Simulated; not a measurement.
# SrAlSi: energy over the lattice constants a and c

A grid of calculations on SrAlSi (P-6m2, No. 187; 3 atoms in the cell), to see where the energy is lowest and how it rises around there.

Method: DFT PBEsol, scalar-relativistic, plane waves, PAW.

16 further runs of the same task are left out: 16 set aside as unsound or not needed.

**1. Starting point**

The structure is hexagonal, space group P-6m2 (No. 187). Conventional cell: a = 4.250 Å, b = 4.250 Å, c = 4.779 Å, α = 90.00°, β = 90.00°, γ = 120.00°. Sr (site symmetry -6m2) is surrounded by 6 Al at 3.43 Å and 6 Si at 3.43 Å. Al (site symmetry -6m2) is surrounded by 3 Si at 2.45 Å. Si (site symmetry -6m2) has 3 Al at 2.45 Å and 6 Sr at 3.43 Å as nearest neighbours.

As a file:

```cif
data_structure
_symmetry_space_group_name_H-M 'P 1'
_symmetry_Int_Tables_number 1
_cell_length_a 4.2498
_cell_length_b 4.2498
_cell_length_c 4.7795
_cell_angle_alpha 90.000
_cell_angle_beta 90.000
_cell_angle_gamma 120.000
_cell_volume 74.76
loop_
_atom_site_label
_atom_site_type_symbol
_atom_site_fract_x
_atom_site_fract_y
_atom_site_fract_z
_atom_site_occupancy
Sr1 Sr 0.00000 0.00000 0.00000 1
Al1 Al 0.66667 0.33333 0.50000 1
Si1 Si 0.33333 0.66667 0.50000 1
```

The structure comes from the Materials Project (structure only).

**2. Probe: one point at the start**

input.yaml reads:

```yaml
crystal:
  lattice:
    - [4.2497802178, 0.0, 0.0]
    - [-2.1248901089, 3.6804176291, 0.0]
    - [0.0, 0.0, 4.77949609]
  atoms:
    - { symbol: Sr, position: [0.0, 0.0, 0.0] }
    - { symbol: Al, position: [0.66666667, 0.33333333, 0.5] }
    - { symbol: Si, position: [0.33333333, 0.66666667, 0.5] }
basis:
  ecutwfc: 420
kpoints:
  mp_grid: { grid: [6, 6, 4] }
hamiltonian:
  xc: pbesol
  pseudopotentials: { kind: paw }
scf:
  occupations: { method: gaussian, width: 0.1 }
output:
  forces: true
  stress: true
  eigenvalues: true
```

Run with:

```
$ dft run input.yaml --threads 1 --pin off --max-ram 2048MiB --backend cpu --events-out ev --progress --plain --runs-dir out
```

Output (excerpt; [...] marks lines left out):

```text
[...]
SCF converged after 6 iterations
Free energy (F): -4639.497207 eV
[...]
E sigma→0 (E₀):  -4639.492929 eV
Entropy (-TS):   -0.008556 eV (-2.852 meV/atom)
Fermi energy:    7.038153 eV
[...]
--- Forces (eV/Å), atoms counted from 1 ---
  atom   1  Sr     0.00000000    -0.00000000     0.00000000
  atom   2  Al     0.00000000     0.00000000     0.00000000
  atom   3  Si     0.00000000    -0.00000000     0.00000000
[...]
--- Stress (GPa, compression-positive) ---
       -0.985504       0.000000       0.000000
        0.000000      -0.985504       0.000000
        0.000000       0.000000      -1.998198
  P = ⅓ Tr σ = -1.3231 GPa (-13.231 kbar)
--- Band table (eV; the first three rows and the last of 21) ---
  k-point 0: bands = ["-28.0839", "-10.2093", "-10.0552", "-10.0552", "-2.5234", "5.4308", "5.8629", "5.8629", "6.7382", "8.0625", "9.5901", "9.5901", "11.3780"]
[...]
```

It took 4.2 s on 1 thread of Arm Neoverse N1, shared host; peak memory 0.31 GiB.

The probe gives pressure -1.3 GPa, largest force 0.00 eV/Å, gap on this mesh none (metal). The gap decides the next run's mesh: 12×12×10 points.

**3. The relaxation**

input.yaml: that of step 2 with these lines changed.

```diff
@@ -12,3 +12,3 @@
 kpoints:
-  mp_grid: { grid: [6, 6, 4] }
+  mp_grid: { grid: [12, 12, 10] }
 hamiltonian:
@@ -22 +22,10 @@
   eigenvalues: true
+  write_density: true
+  write_potential: true
+  elf: true
+  volumetric_format: npy
+relax:
+  adjacent_minimum: "off"
+  f_tol: 0.005
+  max_steps: 80
+  cell: { stress_tol: 0.05 }
```

Run with:

```
$ dft run input.yaml --threads 1 --pin off --max-ram 2048MiB --backend cpu --events-out ev --progress --plain --runs-dir out
```

Output:

```text
Warning: RAYON_NUM_THREADS=1 ignored (pool sized by the plan → 1); use --threads N
Engine: dft, aarch64-unknown-linux-gnu
Pseudopotentials: kind: paw
Pseudopotential: Sr, paw, valence charge 10, recommended cutoff 420 eV (normal), Sr.paw
Pseudopotential: Al, paw, valence charge 3, recommended cutoff 420 eV (normal), Al.paw
Pseudopotential: Si, paw, valence charge 4, recommended cutoff 420 eV (normal), Si.paw
Functional definition: PBEsol
  exchange = pbesol_x
  correlation = pbesol_c
Crystal: 3 atoms, lattice volume = 74.756 Å³
Basis set: ecut = 420 eV, 1473 PW (Γ), exchange–correlation on 60×60×64 points (8 copies of the dense FFT grid, shifted against one another)
Bands: 13, of which v1, the nominal top of the filled ones, is band 9 counted from 1 (8 counted from 0)
Symmetry: 12 space group operations
Space group: P-6m2 (ITA 187), of the structure as read, at distance tolerance 4.2e-5 Å
k-points: 114 of 1440 (time reversal used)
Non-local potential: Sr, projectors of the file, l = 0: 3, l = 1: 2, l = 2: 2
Non-local potential: Al, projectors of the file, l = 0: 2, l = 1: 2, l = 2: 1
Non-local potential: Si, projectors of the file, l = 0: 2, l = 1: 2, l = 2: 2
PAW form: soft (Blöchl's): semilocal exchange-correlation on the pseudo side does not see the compensation charge
PAW frozen core: Sr, regenerated for the run's functional, and the local potential with it (the file was generated under x = pbe(κ = 0.804, μ = 0.2195149727645171), c = pbe(β = 0.06672455060314922))
PAW frozen core: Al, regenerated for the run's functional, and the local potential with it (the file was generated under x = pbe(κ = 0.804, μ = 0.2195149727645171), c = pbe(β = 0.06672455060314922))
PAW frozen core: Si, regenerated for the run's functional, and the local potential with it (the file was generated under x = pbe(κ = 0.804, μ = 0.2195149727645171), c = pbe(β = 0.06672455060314922))
PAW one-centre angular grid: Sr, 110 points (default); XC on 64 Gauss nodes
PAW one-centre angular grid: Al, 110 points (default); XC on 64 Gauss nodes
PAW one-centre angular grid: Si, 110 points (default); XC on 64 Gauss nodes
Initial density: superposition of atomic densities (neutral atoms: chi_scale 0, normalization atom), corrected by the library's trained network
Initial wavefunctions: pseudopotential atomic-orbital guess
Functional: x = pbesol(κ = 0.804, μ = 0.12345679012345678), c = pbesol(β = 0.046)
SCF iter   1: F=—  HF=-4639.502510 eV  |F-HF|=—  |Δ(HF+E_count)|=         —  Δρ=4.26e-3  dr2=3.70e-2  ethr=1.77e-3  ⟨swp⟩=6.9  Hψ=11144  notcnv=0
preconditioner: auto → none  [metal: Δε(μ)=0.047 eV  Ē_g=6.568 eV  σ=0.100 eV  W_gap=0.25  n_scr=8 (ndim 8)  ℏωp=12.9 eV  f_vac=0.000  D(μ)=1.37/eV (n_scr^D=8)  sad-step TF]
SCF iter   2: F=—  HF=-4639.495773 eV  |F-HF|=—  |Δ(HF+E_count)|=   6.74e-3  Δρ=2.71e-3  dr2=1.65e-2  ethr=2.18e-4  ⟨swp⟩=1.1  Hψ=2404  notcnv=0  defer=2
SCF iter   3: F=—  HF=-4639.492151 eV  |F-HF|=—  |Δ(HF+E_count)|=   3.62e-3  Δρ=9.91e-4  dr2=2.18e-3  ethr=9.71e-5  ⟨swp⟩=2.0  Hψ=1949  notcnv=0  defer=3
SCF iter   4: F=—  HF=-4639.491359 eV  |F-HF|=—  |Δ(HF+E_count)|=   7.92e-4  Δρ=2.67e-4  dr2=7.95e-5  ethr=1.28e-5  ⟨swp⟩=2.1  Hψ=1952  notcnv=0  defer=3
SCF iter   5: F=—  HF=-4639.491329 eV  |F-HF|=—  |Δ(HF+E_count)|=   3.00e-5  Δρ=9.66e-5  dr2=2.25e-5  ethr=4.68e-7  ⟨swp⟩=2.6  Hψ=2285  notcnv=0  defer=4
SCF iter   6: F=—  HF=-4639.491322 eV  |F-HF|=—  |Δ(HF+E_count)|=   6.80e-6  Δρ=2.39e-5  dr2=1.40e-6  ethr=1.33e-7  ⟨swp⟩=2.0  Hψ=1821  notcnv=0  defer=5
SCF iter   7: F=-4639.491322 eV  HF=-4639.491322 eV  |F-HF|=5.69e-8  |Δ(HF+E_count)|=   4.55e-7  Δρ=5.94e-6  dr2=6.98e-8  ethr=5.88e-10  ⟨swp⟩=10.5  Hψ=11967  notcnv=0
SCF 1 converged in 7 iterations: F = -4639.491322 eV  dr2 = 6.98e-8
relax step   1: F+E_penalty+E_count = -4639.49132186 eV  Δ(F+E_penalty+E_count) = +0.000e0 eV  max|allowed force component| = 9.252e-17 eV/Å  Δτ_max = 0.0000 Å  P = -1.330 GPa  Ω = 74.756 Å³  (7 SCF iters, dr2 threshold 1.00e-7 eV, accepted)
Crystal: 3 atoms, lattice volume = 72.592 Å³
Basis set: ecut = 420 eV, 1437 PW (Γ), exchange–correlation on 60×60×64 points (8 copies of the dense FFT grid, shifted against one another)
Initial density: handed on by an earlier stage of this run
Initial wavefunctions: those handed on with the density
iter 1 solved again at ethr=5.98e-6 eV; its pass at ethr=3.10e-3 eV (dr2=1.02e-3 eV) is discarded
SCF iter   1: F=—  HF=-4639.507488 eV  |F-HF|=—  |Δ(HF+E_count)|=         —  Δρ=7.91e-4  dr2=1.01e-3  ethr=5.98e-6  ⟨swp⟩=2.9  Hψ=13005  notcnv=0
preconditioner: auto → none  [metal: Δε(μ)=0.007 eV  Ē_g=6.715 eV  σ=0.100 eV  W_gap=0.04  n_scr=8 (ndim 8)  ℏωp=13.1 eV  f_vac=0.000  D(μ)=1.34/eV (n_scr^D=8)]
SCF iter   2: F=—  HF=-4639.507138 eV  |F-HF|=—  |Δ(HF+E_count)|=   3.50e-4  Δρ=3.31e-4  dr2=6.50e-5  ethr=5.95e-6  ⟨swp⟩=2.0  Hψ=1979  notcnv=0
SCF iter   3: F=—  HF=-4639.507102 eV  |F-HF|=—  |Δ(HF+E_count)|=   3.53e-5  Δρ=1.29e-4  dr2=9.57e-6  ethr=3.82e-7  ⟨swp⟩=2.5  Hψ=2433  notcnv=0
SCF iter   4: F=—  HF=-4639.507102 eV  |F-HF|=—  |Δ(HF+E_count)|=   5.24e-7  Δρ=3.27e-5  dr2=1.03e-6  ethr=5.63e-8  ⟨swp⟩=2.0  Hψ=1989  notcnv=0
SCF iter   5: F=-4639.507102 eV  HF=-4639.507102 eV  |F-HF|=4.02e-9  |Δ(HF+E_count)|=   1.23e-7  Δρ=8.51e-6  dr2=3.49e-8  ethr=1.76e-9  ⟨swp⟩=12.0  Hψ=12975  notcnv=0
SCF 2 converged in 5 iterations: F = -4639.507102 eV  dr2 = 3.49e-8
relax step   2: F+E_penalty+E_count = -4639.50710177 eV  Δ(F+E_penalty+E_count) = -1.578e-2 eV  max|allowed force component| = 9.869e-17 eV/Å  Δτ_max = 0.0000 Å  P = -0.135 GPa  Ω = 72.592 Å³  energy of the carried Pulay correction = +3.046e-4 eV  (5 SCF iters, dr2 threshold 3.00e-7 eV, accepted)
Crystal: 3 atoms, lattice volume = 72.239 Å³
Basis set: ecut = 420 eV, 1413 PW (Γ), exchange–correlation on 60×60×64 points (8 copies of the dense FFT grid, shifted against one another)
iter 1 solved again at ethr=8.04e-7 eV; its pass at ethr=3.10e-3 eV (dr2=1.37e-4 eV) is discarded
SCF iter   1: F=—  HF=-4639.507624 eV  |F-HF|=—  |Δ(HF+E_count)|=         —  Δρ=2.01e-4  dr2=6.89e-5  ethr=8.04e-7  ⟨swp⟩=3.1  Hψ=12002  notcnv=0
preconditioner: auto → none  [metal: Δε(μ)=0.018 eV  Ē_g=6.735 eV  σ=0.100 eV  W_gap=0.10  n_scr=8 (ndim 8)  ℏωp=13.1 eV  f_vac=0.000  D(μ)=1.32/eV (n_scr^D=8)]
SCF iter   2: F=—  HF=-4639.507582 eV  |F-HF|=—  |Δ(HF+E_count)|=   4.21e-5  Δρ=7.34e-5  dr2=3.68e-6  ethr=4.05e-7  ⟨swp⟩=2.0  Hψ=1977  notcnv=0
SCF iter   3: F=—  HF=-4639.507581 eV  |F-HF|=—  |Δ(HF+E_count)|=   4.49e-7  Δρ=3.12e-5  dr2=4.94e-7  ethr=1.76e-9  ⟨swp⟩=12.5  Hψ=13414  notcnv=0
SCF iter   4: F=-4639.507581 eV  HF=-4639.507581 eV  |F-HF|=6.31e-9  |Δ(HF+E_count)|=   9.17e-8  Δρ=9.64e-6  dr2=4.68e-8  ethr=1.76e-9  ⟨swp⟩=9.8  Hψ=9483  notcnv=0
SCF 3 converged in 4 iterations: F = -4639.507581 eV  dr2 = 4.68e-8
relax step   3: F+E_penalty+E_count = -4639.50758129 eV  Δ(F+E_penalty+E_count) = -4.795e-4 eV  max|allowed force component| = 7.401e-17 eV/Å  Δτ_max = 0.0000 Å  P = +0.035 GPa  Ω = 72.239 Å³  energy of the carried Pulay correction = +3.564e-4 eV  (4 SCF iters, dr2 threshold 3.00e-7 eV, accepted)
Initial wavefunctions: pseudopotential atomic-orbital guess (no wavefunctions were taken with the density)
iter 1 solved again at ethr=1.32e-6 eV; its pass at ethr=3.10e-3 eV (dr2=2.25e-4 eV) is discarded
SCF iter   1: F=—  HF=-4639.507337 eV  |F-HF|=—  |Δ(HF+E_count)|=         —  Δρ=2.16e-5  dr2=7.36e-8  ethr=1.32e-6  ⟨swp⟩=3.1  Hψ=15611  notcnv=0
eigensolver tolerance schedule: the retry pair's looser diagonalisation over-reported the residual by 3050.14 of it (diagonalisation noise at an unbounded share of the residual, at the tolerance the schedule requests for it); recorded, not acted on — ethr = c·dr2/N_el stays at c = 1.0e-1
preconditioner: auto → none  [metal: Δε(μ)=0.018 eV  Ē_g=6.737 eV  σ=0.100 eV  W_gap=0.10  n_scr=8 (ndim 8)  ℏωp=13.1 eV  f_vac=0.000  D(μ)=1.32/eV (n_scr^D=8)]
SCF iter   2: F=—  HF=-4639.507314 eV  |F-HF|=—  |Δ(HF+E_count)|=   2.22e-5  Δρ=1.08e-5  dr2=1.59e-8  ethr=4.33e-10  ⟨swp⟩=3.5  Hψ=3246  notcnv=0
SCF iter   3: F=—  HF=-4639.507314 eV  |F-HF|=—  |Δ(HF+E_count)|=   5.64e-8  Δρ=2.97e-6  dr2=2.86e-9  ethr=9.36e-11  ⟨swp⟩=2.3  Hψ=2124  notcnv=0
SCF iter   4: F=—  HF=-4639.507314 eV  |F-HF|=—  |Δ(HF+E_count)|=   3.66e-9  Δρ=2.97e-7  dr2=6.31e-11  ethr=1.68e-11  ⟨swp⟩=2.0  Hψ=1993  notcnv=0
SCF iter   5: F=-4639.507314 eV  HF=-4639.507314 eV  |F-HF|=1.82e-12  |Δ(HF+E_count)|=  1.09e-11  Δρ=1.32e-7  dr2=4.95e-12  ethr=1.00e-12  ⟨swp⟩=7.3  Hψ=8024  notcnv=0
SCF 4 converged in 5 iterations: F = -4639.507314 eV  dr2 = 4.95e-12
relax step   4: F+E_penalty+E_count = -4639.50731449 eV  Δ(F+E_penalty+E_count) = +2.668e-4 eV  max|allowed force component| = 8.635e-17 eV/Å  Δτ_max = 0.0000 Å  P = +0.028 GPa  Ω = 72.239 Å³  stress off target by 3.79e-2 GPa  SCF on the basis re-selected at this cell (its energy is not comparable with the rows above)  (5 SCF iters)
basis re-selected at this cell: Δ(F+E_penalty+E_count) = +2.668e-4 eV, ΔP = -0.007 GPa vs the last step (what re-selecting the basis moved, of the pressure what is left beyond the Pulay correction that the steps carried, after the strain that the cell walked since its last selection, with what the two solves' SCF thresholds leave and, on support functions, any second-order correction that the steps lacked; it is no measure of the basis error at this ecutwfc). This SCF's stress stands 3.79e-2 GPa from its target on what of the cell is left free (relax.cell.stress_tol is 5.00e-2 GPa) and its largest allowed force component is 8.64e-17 eV/Å (relax.f_tol is 5.00e-3 eV/Å): within both
SCF converged after 5 iterations
Free energy (F): -4639.507314 eV
Harris-Foulkes:  -4639.507314 eV  (|F-HF|=1.82e-12)
Internal energy: -4639.500717 eV  (E = F + TS)
E sigma→0 (E₀):  -4639.504016 eV
Entropy (-TS):   -0.006597 eV (-2.199 meV/atom)
Fermi energy:    7.451564 eV
--- Per-component energies (eV) ---
  E_band       = -82.335727
  E_kinetic    = 308.052129
  E_local      = -693.482578  (includes V_loc(G=0)·N_el)
  E_nonlocal   = 239.630167
  E_hartree    = 174.175083
  E_xc         = -265.415156
  E_vxc        = -237.120883  (∫ρ·V_xc dr)
  E_paw        = -3598.276651  (= ΣΔE_a)
  E_vpaw       = -47.764748  (= ΣTr[D̂ρ^β])
  E_aug_tail   = 0.000002  (compensation charges beyond the density's cutoff)
  E_ewald      = -804.368761
  E_core_change = 0.185047  (= ΣΔE_core)
  E_smearing   = -0.006597  (= −TS)
  E_closure    = 0.000000  (closes the sum)
  Σ components = -4639.507314   (vs F -4639.507314, Δ=0.00e0)
--- Forces (eV/Å), atoms counted from 1 ---
  atom   1  Sr     0.00000000    -0.00000000     0.00000000
  atom   2  Al    -0.00000000     0.00000000     0.00000000
  atom   3  Si     0.00000000    -0.00000000     0.00000000
  max |Σ_I F_I| component: 1.30e-16 eV/Å
--- Stress (GPa, compression-positive) ---
        0.037919      -0.000000       0.000000
        0.000000       0.037919       0.000000
        0.000000       0.000000       0.008487
  P = ⅓ Tr σ = 0.0281 GPa (0.281 kbar)
--- Band table (eV; the first three rows and the last of 114) ---
  k-point 0: bands = ["-27.6212", "-9.7717", "-9.6054", "-9.6054", "-2.3021", "5.9012", "6.0639", "6.0639", "7.1392", "8.3105", "9.8562", "9.8562", "11.7533"]
  k-point 1: bands = ["-27.6210", "-9.7832", "-9.6047", "-9.6047", "-2.2461", "5.3844", "6.0961", "6.0961", "7.6723", "8.3799", "9.6231", "9.6231", "11.8647"]
  k-point 2: bands = ["-27.6204", "-9.8131", "-9.6029", "-9.6029", "-2.0931", "4.5938", "6.1849", "6.1849", "8.3602", "8.7480", "9.2129", "9.2129", "11.2271"]
  k-point 113: bands = ["-27.6056", "-9.8045", "-9.7388", "-9.7388", "-0.2157", "1.6082", "4.0237", "5.8299", "6.5951", "9.6861", "11.5563", "11.9862", "12.4237"]
--- Relaxed structure (3 steps of the walk, 3 accepted, 1 SCFs on fresh bases) ---
  F+E_penalty+E_count = -4639.50731449 eV   max|allowed force component| = 8.635e-17 eV/Å   (the final SCF, on the basis selected at the relaxed cell)
  cell:  # Å, volume = 72.2389 Å³
    - [4.241823158200012, -6.217393765597544e-33, 0.0]
    - [-2.120911579100006, 3.673526613362349, 0.0]
    - [0.0, 0.0, 4.635911181522048]
  atoms:
    - { symbol: Sr, position: [-8.805009286805389e-35, -3.372320693264558e-34, 0.0] }
    - { symbol: Al, position: [0.6666666666666666, 0.3333333333333333, 0.5] }
    - { symbol: Si, position: [0.3333333333333333, 0.6666666666666666, 0.5] }
```

It took 1.8 min on 1 thread of Arm Neoverse N1, shared host; peak memory 0.44 GiB.

Step by step:

| step | E - E(step 1) (eV/cell) | largest force component (eV/Å) | pressure (GPa) | volume (Å³) |
| --- | --- | --- | --- | --- |
| 1 | 0.0000 | 0.0000 | -1.33 | 74.76 |
| 2 | -0.0158 | 0.0000 | -0.14 | 72.59 |
| 3 | -0.0163 | 0.0000 | 0.04 | 72.24 |
| 4 | -0.0160 | 0.0000 | 0.03 | 72.24 |

Step 1 is the start. Step 4 repeats the geometry before it on a plane-wave basis chosen anew for that cell, so its energy need not be comparable with the rows above.

|  | before | after | change |
| --- | --- | --- | --- |
| a (Å) | 4.250 | 4.242 | -0.2 % |
| b (Å) | 4.250 | 4.242 | -0.2 % |
| c (Å) | 4.779 | 4.636 | -3.0 % |
| volume (Å³/atom) | 24.92 | 24.08 | -3.4 % |
| shortest distance (Å) | 2.454 | 2.449 | -0.2 % |
| space group (0.01 Å) | P-6m2 | P-6m2 | same |

Forces and stress were held to the start's 12 operations: a distortion of lower symmetry was not tested.

Density in a lattice plane of the grid's cell (edges 4.24 and 4.24 Å, at 0.500 of the third edge), which holds Al and Si.

Values in e/Å³, 12 rows by 12 columns:
```
0.05 0.07 0.12 0.22 0.35 0.45 0.46 0.35 0.22 0.12 0.07 0.05
0.08 0.12 0.21 0.33 0.39 0.39 0.41 0.34 0.21 0.12 0.08 0.07
0.14 0.22 0.33 0.32 0.18 0.18 0.34 0.34 0.22 0.14 0.11 0.11
0.23 0.35 0.39 0.18 0.06 0.18 0.40 0.35 0.24 0.17 0.15 0.17
0.35 0.45 0.39 0.18 0.18 0.39 0.46 0.35 0.25 0.19 0.19 0.25
0.40 0.46 0.41 0.34 0.40 0.46 0.40 0.32 0.19 0.13 0.19 0.32
0.35 0.35 0.34 0.34 0.35 0.35 0.32 0.18 0.08 0.08 0.18 0.31
0.23 0.22 0.21 0.22 0.24 0.25 0.19 0.08 0.06 0.08 0.19 0.25
0.14 0.12 0.12 0.14 0.17 0.19 0.13 0.08 0.08 0.13 0.19 0.17
0.08 0.07 0.08 0.11 0.15 0.19 0.19 0.18 0.19 0.19 0.15 0.10
0.05 0.05 0.07 0.11 0.17 0.25 0.32 0.31 0.25 0.17 0.10 0.07
0.05 0.05 0.08 0.14 0.23 0.35 0.40 0.35 0.23 0.14 0.08 0.05
```
Columns run along the first of these edges and rows up along the second, over one cell in 12 and 12 even steps from the bottom left corner. Atoms in the plane (fractional): Al at (0.67, 0.33), Si at (0.33, 0.67).

ELF in the same plane.

Values, 12 rows by 12 columns:
```
0.12 0.22 0.43 0.65 0.79 0.86 0.86 0.80 0.65 0.43 0.22 0.13
0.25 0.43 0.60 0.66 0.63 0.61 0.64 0.68 0.60 0.43 0.25 0.18
0.48 0.65 0.66 0.43 0.32 0.30 0.43 0.67 0.65 0.48 0.32 0.32
0.72 0.79 0.63 0.32 0.47 0.32 0.64 0.79 0.72 0.53 0.41 0.53
0.85 0.86 0.61 0.30 0.32 0.61 0.86 0.86 0.72 0.43 0.44 0.73
0.89 0.86 0.64 0.43 0.64 0.86 0.89 0.83 0.36 0.09 0.35 0.82
0.86 0.80 0.68 0.67 0.79 0.86 0.83 0.30 0.11 0.05 0.29 0.83
0.73 0.65 0.60 0.65 0.72 0.72 0.36 0.11 0.27 0.07 0.34 0.73
0.48 0.43 0.43 0.48 0.53 0.43 0.09 0.05 0.07 0.11 0.41 0.53
0.25 0.22 0.25 0.32 0.41 0.44 0.35 0.29 0.34 0.41 0.40 0.32
0.13 0.13 0.18 0.32 0.53 0.73 0.82 0.83 0.73 0.53 0.32 0.18
0.09 0.12 0.25 0.48 0.72 0.85 0.89 0.86 0.73 0.48 0.25 0.13
```
Columns run along the first of these edges and rows up along the second, over one cell in 12 and 12 even steps from the bottom left corner. Atoms in the plane (fractional): Al at (0.67, 0.33), Si at (0.33, 0.67).

Both are smooth fields of the valence electrons: close to the nuclei they are not physical.

Maxima of ELF outside the ion cores: 0.89 on the Si–Al line, 1.2 Å from Si; 0.71 beside Al, off the lines to its neighbours, 1.2 Å from Al.

[end of part 1 of 3]
